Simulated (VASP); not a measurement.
# Nb3Si (Pm-3m) in VASP: notebook

Runs on Nb3Si. Level: PBE. Tasks: density of states, electric field gradients.

Program: VASP 6.6.1. These are calculated values, not measurements. Logs are shortened: lines on timing, memory, paths and dates and some standing lists are left out, and cuts for length are marked.

## Step 1: The structure

It takes space group Pm-3m (No. 221, cubic). Conventional cell: a = 4.220 Å, b = 4.220 Å, c = 4.220 Å, α = 90.00°, β = 90.00°, γ = 90.00°. Nb (site symmetry 4/mmm) is surrounded by 8 Nb at 2.98 Å and 4 Si at 2.98 Å. Si (site symmetry m-3m) has 12 Nb at 2.98 Å as nearest neighbours.

## Step 2: Density of states, PBE

Contents of POSCAR:

```
Nb3Si
1.0
    4.2200000000      0.0000000000      0.0000000000
    0.0000000000      4.2200000000      0.0000000000
    0.0000000000      0.0000000000      4.2200000000
Nb Si
3 1
Direct
    0.0000000000      0.5000000000      0.5000000000
    0.5000000000      0.0000000000      0.5000000000
    0.5000000000      0.5000000000      0.0000000000
    0.0000000000      0.0000000000      0.0000000000
```

Contents of INCAR.step1:

```
  PREC = Accurate
  ENCUT = 520
  EDIFF = 1E-6
  ISMEAR = -1
  SIGMA = 0.05
  LREAL = False
  LASPH = True
  NELM = 100
  ALGO = Fast
  ISIF = 2
  LWAVE = False
  LCHARG = True
  LMAXMIX = 4
  GGA = PE
  NBANDS = 30
```

Contents of KPOINTS.step1:

```
Automatic mesh
0
Gamma
  8 8 8
```

Contents of INCAR.step2:

```
  PREC = Accurate
  ENCUT = 520
  EDIFF = 1E-6
  ISMEAR = -5
  SIGMA = 0.05
  LREAL = False
  LASPH = True
  NELM = 100
  ALGO = Fast
  ISIF = 2
  LWAVE = False
  LCHARG = False
  LMAXMIX = 4
  GGA = PE
  LORBIT = 11
  NBANDS = 30
  NEDOS = 2001
  ICHARG = 11
```

Contents of KPOINTS.step2:

```
Automatic mesh
0
Gamma
  12 12 12
```

Potentials or basis: VASP PAW PBE potentials, release 64 (Nb_sv, Si).

The run is started by

```bash
$ cat potpaw_PBE.64/Nb_sv/POTCAR potpaw_PBE.64/Si/POTCAR > POTCAR
$ cp INCAR.step1 INCAR
$ cp KPOINTS.step1 KPOINTS
$ mpirun -np 1 vasp_std > vasp.out
$ cp INCAR.step2 INCAR
$ cp KPOINTS.step2 KPOINTS
$ mpirun -np 1 vasp_std > vasp.out
```

OUTCAR:

```text
PREC = Accurate
   ENCUT = 520
   EDIFF = 1E-6
   ISMEAR = -5
   LREAL = False
   LASPH = True
   NELM = 100
   ISIF = 2
   GGA = PE
   LORBIT = 11
   ICHARG = 11

 ion  position               nearest neighbor table
   1  0.000  0.500  0.500-   2 2.98   3 2.98   4 2.98   3 2.98   4 2.98   2 2.98   4 2.98   4 2.98
                             2 2.98   3 2.98   3 2.98   2 2.98
   2  0.500  0.000  0.500-   1 2.98   3 2.98   4 2.98   3 2.98   4 2.98   1 2.98   3 2.98   3 2.98
                             1 2.98   4 2.98   4 2.98   1 2.98
   3  0.500  0.500  0.000-   1 2.98   2 2.98   4 2.98   1 2.98   2 2.98   2 2.98   4 2.98   2 2.98
                             1 2.98   4 2.98   1 2.98   4 2.98
   4  0.000  0.000  0.000-   1 2.98   2 2.98   3 2.98   1 2.98   2 2.98   1 2.98   3 2.98   1 2.98
                             2 2.98   3 2.98   2 2.98   3 2.98

  LATTYP: Found a simple cubic cell.
 ALAT       =     4.2200000000

  Lattice vectors:

 A1 = (   4.2200000000,   0.0000000000,   0.0000000000)
 A2 = (   0.0000000000,   4.2200000000,   0.0000000000)
 A3 = (   0.0000000000,   0.0000000000,   4.2200000000)

Analysis of symmetry for initial positions (statically):
=====================================================================
 Subroutine PRICEL returns:
 Original cell was already a primitive cell.

 Routine SETGRP: Setting up the symmetry group for a
 simple cubic supercell.

 Subroutine GETGRP returns: Found 48 space group operations
 (whereof 48 operations were pure point group operations)
 out of a pool of 48 trial point group operations.

The static configuration has the point symmetry O_h .

Analysis of symmetry for dynamics (positions and initial velocities):
=====================================================================
 Subroutine PRICEL returns:
 Original cell was already a primitive cell.

 Routine SETGRP: Setting up the symmetry group for a
 simple cubic supercell.

 Subroutine GETGRP returns: Found 48 space group operations
 (whereof 48 operations were pure point group operations)
 out of a pool of 48 trial point group operations.

The dynamic configuration has the point symmetry O_h .

 Subroutine INISYM returns: Found 48 space group operations
 (whereof 48 operations are pure point group operations),
 and found     1 'primitive' translations

----------------------------------------------------------------------------------------

                                     Primitive cell

  volume of cell :      75.1514
[... 106 lines left out ...]
   NELECT =      43.0000    total number of electrons
   NUPDOWN=      -1.0000    fix difference up-down
   EMIN   =  10.00;   EMAX   =-10.00  energy-range for DOS
   EFERMI =   0.00;   METHOD = LEGACY
   ISMEAR =    -5;   SIGMA  =   0.05  broadening in eV -4-tet -1-fermi 0-gaus
   EFERMI_NEDOS =   21; number of points for ismear=-14 and -15
   IALGO  =     68    algorithm
   IMIX   =      4    mixing-type and parameters
     AMIX     =   0.40;   BMIX     =  1.00
     AMIX_MAG =   1.60;   BMIX_MAG =  1.00
  volume/ion in A,a.u.               =      18.79       126.79
  Fermi-wavevector in a.u.,A,eV,Ry     =   1.359101  2.568329 25.132092  1.847157
  Thomas-Fermi vector in A             =   2.485878
   LORBIT       =     11    0 simple, 1 ext, 2 COOP (PROOUT), +10 PAW based schemes
   GGA     = PE    functional components
   LHFCALC =     F    Hartree Fock is set to
   AEXX    =    0.0000 exact exchange contribution
   IVDW    =     0    specifies the selected vdW correction
   LEPSILON=     F    determine dielectric tensor
   LRPA    =     F    only Hartree local field effects (RPA)
 non-spin polarized calculation
 RMM-DIIS sequential band-by-band and
 Fermi weights with tetrahedron method with Bloechl corrections
  energy-cutoff  :      520.00
  volume of cell :       75.15
 maximum number of plane-waves:      2048
 NGX is ok and might be reduce to    32

 number of electron      43.0000007 magnetization

 Free energy of the ion-electron system (eV)
  ---------------------------------------------------
  ext. energy  EPLUGINS =         0.00000000
  ---------------------------------------------------
  free energy    TOTEN  =       -36.20699664 eV

  energy without entropy =      -36.20699664  energy(sigma->0) =      -36.20699664

 E-fermi :   9.8257     XC(G=0): -11.7599

 val. band max:        9.9908174903   @ k =   0.3333   0.2500   0.0833
 cond. band min:       9.7998247069   @ k =   0.5000   0.3333   0.0833
 fundamental gap:     -0.1909927835
 Fermi energy:         9.8256769422

 k-point     1 :       0.0000    0.0000    0.0000
  band No.  band energies     occupation
      1     -44.9376      2.00000
      2     -44.7482      2.00000
      3     -44.7482      2.00000
      4     -21.2759      2.00000
      5     -21.2759      2.00000
      6     -21.2759      2.00000
[... 781 lines left out ...]
     29      12.9825      0.00000
     30      14.1438      0.00000

 [... further k-points ...]

------------------------ aborting loop because EDIFF is reached ----------------------------------------

  FORCE on cell =-STRESS in cart. coord.  units (eV):
  Direction    XX          YY          ZZ          XY          YZ          ZX
  --------------------------------------------------------------------------------------
  -------------------------------------------------------------------------------------
  Total       -6.5982582     -6.5982582     -6.5982582      0.0000000      0.0000000      0.0000000
  in kB     -140.6703401   -140.6703401   -140.6703401      0.0000000      0.0000000      0.0000000
  external PRESSURE =    -140.6703401 kB  Pullay stress =       0.0000000 kB

 VOLUME and BASIS-vectors are now :
 -----------------------------------------------------------------------------
  energy-cutoff  :      520.00
  volume of cell :       75.15
      direct lattice vectors                 reciprocal lattice vectors
     4.220000000  0.000000000  0.000000000     0.236966825  0.000000000  0.000000000
     0.000000000  4.220000000  0.000000000     0.000000000  0.236966825  0.000000000
     0.000000000  0.000000000  4.220000000     0.000000000  0.000000000  0.236966825

 POSITION                                       TOTAL-FORCE (eV/Angst)
 -----------------------------------------------------------------------------------
      0.00000      2.11000      2.11000         0.000000      0.000000      0.000000
      2.11000      0.00000      2.11000         0.000000      0.000000      0.000000
      2.11000      2.11000      0.00000         0.000000      0.000000      0.000000
      0.00000      0.00000      0.00000         0.000000      0.000000      0.000000
 -----------------------------------------------------------------------------------
    total drift:                                0.000000     -0.000000     -0.000000

  FREE ENERGIE OF THE ION-ELECTRON SYSTEM (eV)
  ---------------------------------------------------
  free  energy   TOTEN  =       -36.2069966363 eV

  energy  without entropy=      -36.2069966363  energy(sigma->0) =      -36.20699664

 total charge

# of ion       s       p       d       tot
------------------------------------------
    1        2.183   5.989   2.430  10.601
    2        2.183   5.989   2.430  10.601
    3        2.183   5.989   2.430  10.601
    4        0.693   0.846   0.000   1.539
--------------------------------------------------
tot          7.241  18.812   7.289  33.341
```

Run time: 6.4 min. Hardware: 1 thread of Intel Xeon Platinum 8488C (Sapphire Rapids), shared host; peak memory 0.27 GiB.

Results:

- Valence electrons inside the program's atomic spheres: Nb 10.60; Si 1.54

States per cell in windows of 1 eV (zero at the Fermi level; states under -8 eV left out):
| from (eV) | total | Nb3_d | Nb1_d | Nb2_d | Si4_p | Si4_s | Nb1_s |
| --- | --- | --- | --- | --- | --- | --- | --- |
| -8.0 | 1.44 | 0.03 | 0.03 | 0.03 | 0.00 | 0.49 | 0.01 |
| -7.0 | 0.07 | 0.00 | 0.00 | 0.00 | 0.00 | 0.02 | 0.00 |
| -6.0 | 0.03 | 0.00 | 0.00 | 0.00 | 0.00 | 0.01 | 0.00 |
| -5.0 | 1.23 | 0.06 | 0.06 | 0.06 | 0.11 | 0.01 | 0.05 |
| -4.0 | 2.56 | 0.19 | 0.19 | 0.19 | 0.23 | 0.01 | 0.06 |
| -3.0 | 4.16 | 0.52 | 0.52 | 0.52 | 0.30 | 0.00 | 0.03 |
| -2.0 | 3.99 | 0.71 | 0.71 | 0.71 | 0.07 | 0.00 | 0.03 |
| -1.0 | 5.08 | 0.93 | 0.93 | 0.93 | 0.13 | 0.01 | 0.01 |
| 0.0 | 1.81 | 0.36 | 0.36 | 0.36 | 0.01 | 0.01 | 0.00 |
| 1.0 | 5.41 | 1.18 | 1.18 | 1.18 | 0.03 | 0.04 | 0.03 |
| 2.0 | 4.84 | 1.19 | 1.19 | 1.19 | 0.02 | 0.06 | 0.01 |
| 3.0 | 2.38 | 0.51 | 0.51 | 0.51 | 0.04 | 0.12 | 0.02 |
| 4.0 | 2.38 | 0.46 | 0.46 | 0.46 | 0.14 | 0.09 | 0.02 |
| 5.0 | 0.08 | 0.01 | 0.01 | 0.01 | 0.00 | 0.00 | 0.01 |
| 6.0 | 0.05 | 0.01 | 0.01 | 0.01 | 0.00 | 0.00 | 0.00 |
| 7.0 | 0.03 | 0.00 | 0.00 | 0.00 | 0.00 | 0.00 | 0.00 |

Caveat: tetrahedron occupations give inexact forces and stress in metals.

## Step 3: Electric field gradients, PBE

Contents of INCAR:

```
PREC     = Accurate       # precision mode
ENCUT    = 520            # plane-wave cutoff, eV
EDIFF    = 1E-8           # SCF threshold, eV
ISMEAR   = -1             # smearing method
SIGMA    = 0.05           # smearing width, eV
LREAL    = F              # projectors in reciprocal space
LASPH    = T              # aspherical terms in the spheres
NELM     = 100            # most SCF steps
ALGO     = Normal         # electronic algorithm
ISIF     = 2              # what is computed and relaxed
LWAVE    = F              # write WAVECAR
LCHARG   = F              # write CHGCAR
GGA      = PE             # functional
LEFG     = T            
NBANDS   = 30             # bands
```

Contents of KPOINTS:

```
regular mesh
0
Gamma
  8 8 8
```

POSCAR is that of step 2.

Potentials or basis: VASP PAW PBE potentials, release 64 (Nb_sv, Si).

The run is started by

```bash
$ cat potpaw_PBE.64/Nb_sv/POTCAR potpaw_PBE.64/Si/POTCAR > POTCAR
$ mpirun -np 1 vasp_std > vasp.out
```

OUTCAR:

```text
PREC = Accurate
   ENCUT = 520
   EDIFF = 1E-8
   ISMEAR = -1
   LREAL = F
   LASPH = T
   NELM = 100
   ISIF = 2
   GGA = PE

 ion  position               nearest neighbor table
   1  0.000  0.500  0.500-   2 2.98   3 2.98   4 2.98   3 2.98   4 2.98   2 2.98   4 2.98   4 2.98
                             2 2.98   3 2.98   3 2.98   2 2.98
   2  0.500  0.000  0.500-   1 2.98   3 2.98   4 2.98   3 2.98   4 2.98   1 2.98   3 2.98   3 2.98
                             1 2.98   4 2.98   4 2.98   1 2.98
   3  0.500  0.500  0.000-   1 2.98   2 2.98   4 2.98   1 2.98   2 2.98   2 2.98   4 2.98   2 2.98
                             1 2.98   4 2.98   1 2.98   4 2.98
   4  0.000  0.000  0.000-   1 2.98   2 2.98   3 2.98   1 2.98   2 2.98   1 2.98   3 2.98   1 2.98
                             2 2.98   3 2.98   2 2.98   3 2.98

  LATTYP: Found a simple cubic cell.
 ALAT       =     4.2200000000

  Lattice vectors:

 A1 = (   4.2200000000,   0.0000000000,   0.0000000000)
 A2 = (   0.0000000000,   4.2200000000,   0.0000000000)
 A3 = (   0.0000000000,   0.0000000000,   4.2200000000)

Analysis of symmetry for initial positions (statically):
=====================================================================
 Subroutine PRICEL returns:
 Original cell was already a primitive cell.

 Routine SETGRP: Setting up the symmetry group for a
 simple cubic supercell.

 Subroutine GETGRP returns: Found 48 space group operations
 (whereof 48 operations were pure point group operations)
[... 966 lines left out ...]
     30      14.0848      0.00000

 [... further k-points ...]

------------------------ aborting loop because EDIFF is reached ----------------------------------------

  FORCE on cell =-STRESS in cart. coord.  units (eV):
  Direction    XX          YY          ZZ          XY          YZ          ZX
  --------------------------------------------------------------------------------------
  -------------------------------------------------------------------------------------
  Total       -7.3418529     -7.3418529     -7.3418529      0.0000000     -0.0000000      0.0000000
  in kB     -156.5232683   -156.5232683   -156.5232683      0.0000000     -0.0000000      0.0000000
  external PRESSURE =    -156.5232683 kB  Pullay stress =       0.0000000 kB

 VOLUME and BASIS-vectors are now :
 -----------------------------------------------------------------------------
  energy-cutoff  :      520.00
  volume of cell :       75.15
      direct lattice vectors                 reciprocal lattice vectors
     4.220000000  0.000000000  0.000000000     0.236966825  0.000000000  0.000000000
     0.000000000  4.220000000  0.000000000     0.000000000  0.236966825  0.000000000
     0.000000000  0.000000000  4.220000000     0.000000000  0.000000000  0.236966825

 POSITION                                       TOTAL-FORCE (eV/Angst)
 -----------------------------------------------------------------------------------
      0.00000      2.11000      2.11000         0.000000      0.000000      0.000000
      2.11000      0.00000      2.11000         0.000000      0.000000      0.000000
      2.11000      2.11000      0.00000         0.000000      0.000000      0.000000
      0.00000      0.00000      0.00000         0.000000      0.000000      0.000000
 -----------------------------------------------------------------------------------
    total drift:                                0.000000     -0.000000     -0.000000

  FREE ENERGIE OF THE ION-ELECTRON SYSTEM (eV)
  ---------------------------------------------------
  free  energy   TOTEN  =       -36.6442565984 eV

  energy  without entropy=      -36.6005807317  energy(sigma->0) =      -36.62241867

 Electric field gradients (V/A^2)
---------------------------------------------------------------------
 ion       V_xx      V_yy      V_zz      V_xy      V_xz      V_yz
---------------------------------------------------------------------
   1     -73.127    36.563    36.563     0.000    -0.000     0.000
   2      36.563   -73.127    36.563     0.000     0.000    -0.000
   3      36.563    36.563   -73.127    -0.000     0.000    -0.000
   4      -0.000    -0.000    -0.000     0.000    -0.000     0.000
---------------------------------------------------------------------

 Electric field gradients after diagonalization (V/A^2)
 (convention: |V_zz| > |V_xx| > |V_yy|)
----------------------------------------------------------------------
 ion       V_xx      V_yy      V_zz     asymmetry (V_yy - V_xx)/ V_zz
----------------------------------------------------------------------
   1      36.563    36.563   -73.127       0.000
   2      36.563    36.563   -73.127       0.000
   3      36.563    36.563   -73.127       0.000
   4      -0.000    -0.000    -0.000      -0.729
----------------------------------------------------------------------

           NMR quadrupolar parameters

 Cq : quadrupolar parameter    Cq=e*Q*V_zz/h
 eta: asymmetry parameters     (V_yy - V_xx)/ V_zz
 Q  : nuclear electric quadrupole moment in mb (millibarn)
----------------------------------------------------------------------
 ion       Cq(MHz)       eta       Q (mb)
----------------------------------------------------------------------
   1      -0.177       0.000       1.000
   2      -0.177       0.000       1.000
   3      -0.177       0.000       1.000
   4      -0.000      -0.729       1.000
----------------------------------------------------------------------
```

Run time: 69 s. Hardware: 1 thread of Intel Xeon Platinum 8488C (Sapphire Rapids), shared host; peak memory 0.2 GiB.

What came out:

* Free energy: -36.6443 eV
* Pressure: -15.7 GPa
* Band gap on the k mesh: none (metal or under the smearing width)

Electric field gradients, principal values (V/Å²):
```csv
atom,Vxx,Vyy,Vzz
1 Nb,36.563,36.563,-73.127
2 Nb,36.563,36.563,-73.127
3 Nb,36.563,36.563,-73.127
4 Si,0.000,0.000,0.000
```

Caveat: so large a pressure means that the cell lies far from this level's equilibrium, or that cutoff or potentials fall short.
